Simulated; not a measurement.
Runs of the program on Fe3Ge. Symmetry: Pm-3m, No. 221, cubic system. The conventional cell has a = 3.661 Å, b = 3.661 Å, c = 3.661 Å, α = 90.00°, β = 90.00°, γ = 90.00°. Ge (site symmetry m-3m) is surrounded by 12 Fe at 2.59 Å. Fe (site symmetry 4/mmm) is surrounded by 4 Ge at 2.59 Å and 8 Fe at 2.59 Å. The cell comes from a database or a generator and needn't be the stable form of this composition.

```tsv
task	level	cell	cutoff (eV)	basis error allowed	gap on the mesh (eV)	pressure (GPa)	moment (μB)
band structure	LDA	as given	258	0.002 eV/atom	-	-18.4	6.28
single point	PBEsol	as given	279	0.001 eV/atom	none	-11.6	6.41
band structure	r2SCAN	as given	258	0.002 eV/atom	-	(a)	7.92
single point	PBEsol	atoms moved at random, drawn with an rms of 0.05 Å	297	0.001 eV/atom	none	-11.1	6.39
band structure	PBEsol	as given	258	0.002 eV/atom	-	-11.6	6.41
```

Alike in all rows: potentials or basis all-electron LAPW, scalar-relativistic; spin collinear, ferromagnetic start; k mesh 7 × 7 × 7; smearing fermi-dirac 0.05 eV.

Question: Fill in the values left out.

Answer: (a) 1.3.

A k mesh can miss the band edges, and the runs leave out spin-orbit coupling on Ge.

A gap of «none» marks a metal or a gap under the smearing width.

Wall-clock times with 4 atoms in the input: LDA band structure, 18 s; PBEsol band structure, 19 s; r2SCAN band structure, 31 s; PBEsol single point (2 runs), 11 s to 3.1 min each. They ran on 4 threads of Arm Neoverse V1 or Arm Neoverse V2. The times give a sense of scale, and aren't a controlled comparison. The hosts were shared, so the times are rough. The program was a development build.
